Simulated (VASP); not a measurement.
# CsBr (Pm-3m) in VASP: a series of runs

The runs below take CsBr through relaxation of cell and atoms, single point, with HSE06.

All numbers are computed with VASP 6.6.1; they aren't measurements. Logs are shortened: lines on timing, memory, paths and dates and some standing lists are left out, and cuts for length are marked.

## Step 1: The cell of the first run

The structure is cubic, space group Pm-3m (No. 221). Conventional cell: a = 4.326 Å, b = 4.326 Å, c = 4.326 Å, α = 90.00°, β = 90.00°, γ = 90.00°. Cs (site symmetry m-3m) has 8 Br at 3.75 Å and 6 Cs at 4.33 Å within 4.9 Å. Br (site symmetry m-3m) has 8 Cs at 3.75 Å and 6 Br at 4.33 Å within 4.9 Å.

## Step 2: Relaxation of cell and atoms, HSE06

The input, POSCAR:

```
CsBr
1.0
    4.3256222200      0.0000000000      0.0000000000
    0.0000000000      4.3256222200      0.0000000000
    0.0000000000      0.0000000000      4.3256222200
Cs Br
1 1
Direct
    0.0000000000      0.0000000000      0.0000000000
    0.5000000000      0.5000000000      0.5000000000
```

The input, INCAR.step1:

```
  PREC = Accurate
  ENCUT = 500
  EDIFF = 1E-5
  ISMEAR = 0
  SIGMA = 0.02
  LREAL = False
  LASPH = True
  NELM = 120
  ALGO = Normal
  LWAVE = True
  LCHARG = False
  GGA = PE
  NBANDS = 15
  GGA_COMPAT = False
  IBRION = 2
  ISIF = 3
  EDIFFG = -0.005
  NELMIN = 4
  NSW = 100
  LUSENCCL = False
```

The input, INCAR.step2:

```
  PREC = Accurate
  ENCUT = 500
  EDIFF = 1E-7
  ISMEAR = 0
  SIGMA = 0.02
  LREAL = False
  LASPH = True
  NELM = 120
  ALGO = Normal
  ISIF = 3
  LWAVE = False
  LCHARG = False
  GGA = PE
  LHFCALC = True
  HFSCREEN = 0.2079
  PRECFOCK = Normal
  IBRION = 2
  NSW = 35
  EDIFFG = -0.005
  ISTART = 1
  GGA_COMPAT = False
  NELMIN = 4
  LUSENCCL = False
```

The input, KPOINTS:

```
regular mesh
0
Gamma
  4 4 4
```

Potentials or basis: VASP PAW PBE potentials, release 64 (Cs_sv, Br).

Launch:

```bash
cat potpaw_PBE.64/Cs_sv/POTCAR potpaw_PBE.64/Br/POTCAR > POTCAR
cp INCAR.step1 INCAR
mpirun -np 1 vasp_std > vasp.out
cp INCAR.step2 INCAR
mpirun -np 1 vasp_std > vasp.out
```

OUTCAR:

```text
PREC = Accurate
   ENCUT = 500
   EDIFF = 1E-7
   ISMEAR = 0
   LREAL = False
   LASPH = True
   NELM = 120
   ISIF = 3
   GGA = PE
   LHFCALC = True
   HFSCREEN = 0.2079
   PRECFOCK = Normal
   IBRION = 2
   NSW = 35
   EDIFFG = -0.005
   ISTART = 1
   NELMIN = 4

 ion  position               nearest neighbor table
   1  0.000  0.000  0.000-
   2  0.500  0.500  0.500-

  LATTYP: Found a simple cubic cell.
 ALAT       =     4.3256222200

  Lattice vectors:

 A1 = (   4.3256222200,   0.0000000000,   0.0000000000)
 A2 = (   0.0000000000,   4.3256222200,   0.0000000000)
 A3 = (   0.0000000000,   0.0000000000,   4.3256222200)

Analysis of symmetry for initial positions (statically):
=====================================================================
 Subroutine PRICEL returns:
 Original cell was already a primitive cell.

 Routine SETGRP: Setting up the symmetry group for a
 simple cubic supercell.

 Subroutine GETGRP returns: Found 48 space group operations
 (whereof 48 operations were pure point group operations)
 out of a pool of 48 trial point group operations.

The static configuration has the point symmetry O_h .

Analysis of symmetry for dynamics (positions and initial velocities):
=====================================================================
 Subroutine PRICEL returns:
 Original cell was already a primitive cell.

 Routine SETGRP: Setting up the symmetry group for a
 simple cubic supercell.

 Subroutine GETGRP returns: Found 48 space group operations
 (whereof 48 operations were pure point group operations)
 out of a pool of 48 trial point group operations.

The dynamic configuration has the point symmetry O_h .

 Subroutine INISYM returns: Found 48 space group operations
 (whereof 48 operations are pure point group operations),
 and found     1 'primitive' translations

----------------------------------------------------------------------------------------

                                     Primitive cell

  volume of cell :      80.9368

  direct lattice vectors                    reciprocal lattice vectors
     4.325622220  0.000000000  0.000000000     0.231180614  0.000000000  0.000000000
     0.000000000  4.325622220  0.000000000     0.000000000  0.231180614  0.000000000
     0.000000000  0.000000000  4.325622220     0.000000000  0.000000000  0.231180614

  length of vectors
     4.325622220  4.325622220  4.325622220     0.231180614  0.231180614  0.231180614

  position of ions in fractional coordinates (direct lattice)
     0.000000000  0.000000000  0.000000000
     0.500000000  0.500000000  0.500000000

  ion indices of the primitive-cell ions
   primitive index   ion index
                 1           1
                 2           2

----------------------------------------------------------------------------------------

 KPOINTS: regular mesh

Automatic generation of k-mesh.
 Grid dimensions read from file:
 generate k-points for:    4    4    4

 Generating k-lattice:

  Cartesian coordinates                     Fractional coordinates (reciprocal lattice)
     0.057795153  0.000000000  0.000000000     0.250000000  0.000000000  0.000000000
     0.000000000  0.057795153  0.000000000     0.000000000  0.250000000  0.000000000
     0.000000000  0.000000000  0.057795153     0.000000000  0.000000000  0.250000000

  Length of vectors
     0.057795153  0.057795153  0.057795153

  Shift w.r.t. Gamma in fractional coordinates (k-lattice)
     0.000000000  0.000000000  0.000000000

 Subroutine IBZKPT returns following result:
 ===========================================

 Found     10 irreducible k-points:

 Following reciprocal coordinates:
            Coordinates               Weight
  0.000000  0.000000  0.000000      1.000000
  0.250000  0.000000  0.000000      6.000000
  0.500000  0.000000  0.000000      3.000000
  0.250000  0.250000  0.000000     12.000000
  0.500000  0.250000  0.000000     12.000000
  0.500000  0.500000  0.000000      3.000000
  0.250000  0.250000  0.250000      8.000000
  0.500000  0.250000  0.250000     12.000000
  0.500000  0.500000  0.250000      6.000000
  0.500000  0.500000  0.500000      1.000000
   k-points           NKPTS =     10   k-points in BZ     NKDIM =     64   number of bands    NBANDS=     12
   number of dos      NEDOS =    301   number of ions     NIONS =      2
   total plane-waves  NPLWV =  32768
   dimension x,y,z NGX =    32 NGY =   32 NGZ =   32
   dimension x,y,z NGXF=    64 NGYF=   64 NGZF=   64
   ions per type =               1   1
   NGX,Y,Z   is equivalent  to a cutoff of  12.30, 12.30, 12.30 a.u.
   NGXF,Y,Z  is equivalent  to a cutoff of  24.60, 24.60, 24.60 a.u.
 SYSTEM =  unknown system
   PREC   = accura    normal or accurate (medium, high low for compatibility)
   ISTART =      1    job   : 0-new  1-cont  2-samecut
   ICHARG =      0    charge: 1-file 2-atom 10-const
   ISPIN  =      1    spin polarized calculation?
   LNONCOLLINEAR =      F non collinear calculations
   LSORBIT =      F    spin-orbit coupling
   LASPH  =      T    aspherical Exc in radial PAW
   ENCUT  =  500.0 eV  36.75 Ry    6.06 a.u.   7.89  7.89  7.89*2*pi/ulx,y,z
   NELM   =    120;   NELMIN=  4; NELMDL=  0     # of ELM steps
   EDIFF  = 0.1E-06   stopping-criterion for ELM
   LREAL  =      F    real-space projection
   EDIFFG = -.5E-02   stopping-criterion for IOM
   NSW    =     35    number of steps for IOM
   IBRION =      2    ionic relax: 0-MD 1-quasi-New 2-CG
   NFREE  =      1    steps in history (QN), initial steepest desc. (CG)
   ISIF   =      3    stress and relaxation
   ISYM   =      3    0-nonsym 1-usesym 2-fastsym
   POTIM  = 0.5000    time-step for ionic-motion
   TEBEG  =    0.0;   TEEND  =   0.0 temperature during run
   PSTRESS=    0.0 pullay stress
   NELECT =      16.0000    total number of electrons
   NUPDOWN=      -1.0000    fix difference up-down
   EMIN   =  10.00;   EMAX   =-10.00  energy-range for DOS
   EFERMI =   0.00;   METHOD = LEGACY
   ISMEAR =     0;   SIGMA  =   0.02  broadening in eV -4-tet -1-fermi 0-gaus
   EFERMI_NEDOS =   21; number of points for ismear=-14 and -15
   IALGO  =     38    algorithm
   IMIX   =      1    mixing-type and parameters
     AMIX     =   0.40;   BMIX     =  1.00
     AMIX_MAG =   1.60;   BMIX_MAG =  1.00
  volume/ion in A,a.u.               =      40.47       273.09
  Fermi-wavevector in a.u.,A,eV,Ry     =   0.953673  1.802181 12.374397  0.909493
  Thomas-Fermi vector in A             =   2.082350
   LORBIT       =      0    0 simple, 1 ext, 2 COOP (PROOUT), +10 PAW based schemes
   GGA     = PE    functional components
   LHFCALC =     T    Hartree Fock is set to
   PRECFOCK=normal    Normal, Fast or Accurate (Low or Medium for compatibility)
   ENCUT4O =  -1.0   cutoff for four orbital integrals eV
   NKREDX  =     1    reduce k-point grid by
   NKREDY  =     1    reduce k-point grid by
   NKREDZ  =     1    reduce k-point grid by
   AEXX    =    0.2500 exact exchange contribution
   HFSCREEN=    0.2079 screening length (either q_TF or 0.3 A-1)
   HFSCREENC=   0.2079 screening length for correlation (either q_TF or 0.3 A-1)
   ENCUTFOCK=  -1.0 apply spherical cutoff to Coloumb kernel
   IVDW    =     0    specifies the selected vdW correction
   LEPSILON=     F    determine dielectric tensor
   LRPA    =     F    only Hartree local field effects (RPA)
 conjugate gradient relaxation of ions
 non-spin polarized calculation
 Gauss-broadening in eV      SIGMA  =   0.02
  energy-cutoff  :      500.00
  volume of cell :       80.94
 maximum number of plane-waves:      2103
 NGX is ok and might be reduce to    32
  NGX = 24; NGY = 24; NGZ = 24

--------------------------------------- Ionic step        1  -------------------------------------------

 number of electron      16.0000002 magnetization

 Free energy of the ion-electron system (eV)
  ---------------------------------------------------
  ext. energy  EPLUGINS =         0.00000000
  ---------------------------------------------------
  free energy    TOTEN  =        -6.99897452 eV

  energy without entropy =       -6.99897452  energy(sigma->0) =       -6.99897452

------------------------ aborting loop because EDIFF is reached ----------------------------------------

  FORCE on cell =-STRESS in cart. coord.  units (eV):
  Direction    XX          YY          ZZ          XY          YZ          ZX
  --------------------------------------------------------------------------------------
  -------------------------------------------------------------------------------------
  Total        0.1588442      0.1588442      0.1588442      0.0000000      0.0000000      0.0000000
  in kB        3.1443890      3.1443890      3.1443890      0.0000000      0.0000000      0.0000000
  external PRESSURE =       3.1443890 kB  Pullay stress =       0.0000000 kB

 VOLUME and BASIS-vectors are now :
 -----------------------------------------------------------------------------
  energy-cutoff  :      500.00
  volume of cell :       80.94
      direct lattice vectors                 reciprocal lattice vectors
     4.325622220  0.000000000  0.000000000     0.231180614  0.000000000  0.000000000
     0.000000000  4.325622220  0.000000000     0.000000000  0.231180614  0.000000000
     0.000000000  0.000000000  4.325622220     0.000000000  0.000000000  0.231180614
[... 73 lines left out ...]
 POSITION                                       TOTAL-FORCE (eV/Angst)
 -----------------------------------------------------------------------------------
      0.00000      0.00000      0.00000         0.000000      0.000000      0.000000
      2.17816      2.17816      2.17816        -0.000000      0.000000      0.000000
 -----------------------------------------------------------------------------------
    total drift:                                0.000000      0.000000      0.000000

  FREE ENERGIE OF THE ION-ELECTRON SYSTEM (eV)
  ---------------------------------------------------
  free  energy   TOTEN  =        -7.0008221503 eV

  energy  without entropy=       -7.0008221503  energy(sigma->0) =       -7.00082215

--------------------------------------- Ionic step        4  -------------------------------------------

 number of electron      16.0000003 magnetization

 Free energy of the ion-electron system (eV)
  ---------------------------------------------------
  ext. energy  EPLUGINS =         0.00000000
  ---------------------------------------------------
  free energy    TOTEN  =        -7.00083342 eV

  energy without entropy =       -7.00083342  energy(sigma->0) =       -7.00083342

 E-fermi :  -1.2229     XC(G=0):  -6.5731

 val. band max:       -1.3764313821   @ k =   0.5000   0.5000   0.0000
 cond. band min:       4.1060045236   @ k =   0.0000   0.0000   0.0000
 fundamental gap:      5.4824359057
 Fermi energy:        -1.2228720000

 k-point     1 :       0.0000    0.0000    0.0000
  band No.  band energies     occupation
      1     -22.5607      2.00000
      2     -14.7243      2.00000
      3      -8.1580      2.00000
      4      -8.1580      2.00000
      5      -8.1580      2.00000
      6      -1.3925      2.00000
      7      -1.3925      2.00000
      8      -1.3925      2.00000
      9       4.1060      0.00000
     10       4.7202      0.00000
     11       4.7202      0.00000
     12       8.9827      0.00000

 k-point     2 :       0.2500    0.0000    0.0000
  band No.  band energies     occupation
      1     -22.5366      2.00000
      2     -14.7267      2.00000
      3      -8.3425      2.00000
      4      -8.1099      2.00000
      5      -8.1099      2.00000
      6      -2.1001      2.00000
      7      -1.4787      2.00000
      8      -1.4787      2.00000
      9       5.1128      0.00000
     10       5.3685      0.00000
     11       5.9323      0.00000
     12       8.7233      0.00000
[... 140 lines left out ...]
 POSITION                                       TOTAL-FORCE (eV/Angst)
 -----------------------------------------------------------------------------------
      0.00000      0.00000      0.00000        -0.000000      0.000000      0.000000
      2.17949      2.17949      2.17949         0.000000      0.000000      0.000000
 -----------------------------------------------------------------------------------
    total drift:                                0.000015      0.000016      0.000016

  FREE ENERGIE OF THE ION-ELECTRON SYSTEM (eV)
  ---------------------------------------------------
  free  energy   TOTEN  =        -7.0008334164 eV

  energy  without entropy=       -7.0008334164  energy(sigma->0) =       -7.00083342

 reached required accuracy - stopping structural energy minimisation
```

Wall time 34 min (1 × NVIDIA H100 80GB with 1 thread of AMD EPYC 7R13 (Zen 3), shared host); peak memory 1.2 GiB.

Results:

```yaml
Free_energy: -7.0008 eV
Relaxed_volume: 41.41 Å³/atom
Relaxed_cell: a = 4.359 Å, b = 4.359 Å, c = 4.359 Å, α = 90.00°, β = 90.00°, γ = 90.00°
Space_group_after_relaxing_to_0.1_Å: Pm-3m (No. 221)
Energy_gained_by_relaxing: 0.9 meV/atom
Ionic_steps: 4
Pressure_after_relaxing: 0.0 GPa
Band_gap_on_the_k_mesh: 5.48 eV (least direct gap 5.50 eV)
```

The path:
| step | energy change (eV) | largest force (eV/Å) | pressure (GPa) | volume (Å³) |
| --- | --- | --- | --- | --- |
| 1 | 0.0000 | 0.0000 | 0.31 | 80.94 |
| 2 | -0.0014 | 0.0000 | 0.16 | 81.87 |
| 3 | -0.0018 | 0.0000 | 0.03 | 82.67 |
| 4 | -0.0019 | 0.0000 | 0.00 | 82.82 |

Final structure:
```cif
data_structure
_symmetry_space_group_name_H-M 'P 1'
_symmetry_Int_Tables_number 1
_cell_length_a 4.3590
_cell_length_b 4.3590
_cell_length_c 4.3590
_cell_angle_alpha 90.000
_cell_angle_beta 90.000
_cell_angle_gamma 90.000
_cell_volume 82.82
loop_
_atom_site_label
_atom_site_type_symbol
_atom_site_fract_x
_atom_site_fract_y
_atom_site_fract_z
_atom_site_occupancy
Cs1 Cs 0.00000 0.00000 0.00000 1
Br1 Br 0.50000 0.50000 0.50000 1
```

Caveat: the PAW data sets were made with another functional, which shifts forces and pressure a little; spin-orbit coupling is left out, which moves the levels of the heavy elements.

## Step 3: Single point, HSE06

This run uses another cell than the first one, of 41.38 Å³/atom.

The input, POSCAR:

```
CsBr
1.0
    4.3577278067      0.0000000000      0.0000000000
    0.0000000000      4.3577278067      0.0000000000
    0.0000000000      0.0000000000      4.3577278067
Cs Br
1 1
Direct
    0.0000000000      0.0000000000      0.0000000000
    0.5000000000      0.5000000000      0.5000000000
```

The input, INCAR.step1:

```
PREC     = Accurate       # precision mode
ENCUT    = 520            # plane-wave cutoff, eV
EDIFF    = 1E-5           # SCF threshold, eV
ISMEAR   = 0              # smearing method
SIGMA    = 0.02           # smearing width, eV
LREAL    = False          # projectors in reciprocal space
LASPH    = True           # aspherical terms in the spheres
NELM     = 80             # most SCF steps
ALGO     = Normal         # electronic algorithm
ISIF     = 2              # what is computed and relaxed
LWAVE    = True           # write WAVECAR
LCHARG   = False          # write CHGCAR
GGA      = PE             # functional
NBANDS   = 15             # bands
LUSENCCL = False
```

The input, INCAR.step2:

```
PREC     = Accurate       # precision mode
ENCUT    = 520            # plane-wave cutoff, eV
EDIFF    = 1E-7           # SCF threshold, eV
ISMEAR   = 0              # smearing method
SIGMA    = 0.02           # smearing width, eV
LREAL    = False          # projectors in reciprocal space
LASPH    = True           # aspherical terms in the spheres
NELM     = 80             # most SCF steps
ALGO     = Normal         # electronic algorithm
ISIF     = 2              # what is computed and relaxed
LWAVE    = False          # write WAVECAR
LCHARG   = False          # write CHGCAR
GGA      = PE             # functional
LHFCALC  = True           # exact exchange
HFSCREEN = 0.2079         # screening, 1/A
PRECFOCK = Normal       
ISTART   = 1            
NBANDS   = 15             # bands
LUSENCCL = False
```

The input, KPOINTS:

```
Automatic mesh
0
Gamma
  4 4 4
```

Potentials or basis: VASP PAW PBE potentials, release 64 (Cs_sv, Br).

Launch:

```bash
cat potpaw_PBE.64/Cs_sv/POTCAR potpaw_PBE.64/Br/POTCAR > POTCAR
cp INCAR.step1 INCAR
mpirun -np 1 vasp_std > vasp.out
cp INCAR.step2 INCAR
mpirun -np 1 vasp_std > vasp.out
```

Run time: 2.8 min. Hardware: 1 × NVIDIA H100 80GB with 1 thread of AMD EPYC 7R13 (Zen 3), shared host; peak memory 1.3 GiB.

It converged, with:

```
Free energy            : -7.0009 eV
Pressure               : 0.0 GPa
Band gap on the k mesh : 5.49 eV (least direct gap 5.50 eV)
```

Levels at points of the mesh, in eV from the valence-band top:
```csv
k point,band 4,band 5,band 6,band 7,band 8,band 9,band 10,band 11,band 12,band 13
"(0.00, 0.00, 0.00)",-6.78,-6.78,-0.02,-0.02,-0.02,5.49,6.10,6.10,10.36,10.36
"(0.50, 0.00, 0.00)",-6.68,-6.68,-1.29,-0.19,-0.19,7.12,8.32,8.70,9.51,10.08
"(0.50, 0.50, 0.00)",-7.32,-6.62,-0.61,-0.61,0.00,6.39,6.65,8.44,8.44,12.08
"(0.50, 0.50, 0.50)",-7.15,-7.15,-1.13,-1.13,-1.13,9.44,9.44,9.44,10.16,10.16
```

Caveat: the PAW data sets were made with another functional, which shifts forces and pressure a little; spin-orbit coupling is left out, which moves the levels of the heavy elements. A k mesh can miss the band edges.
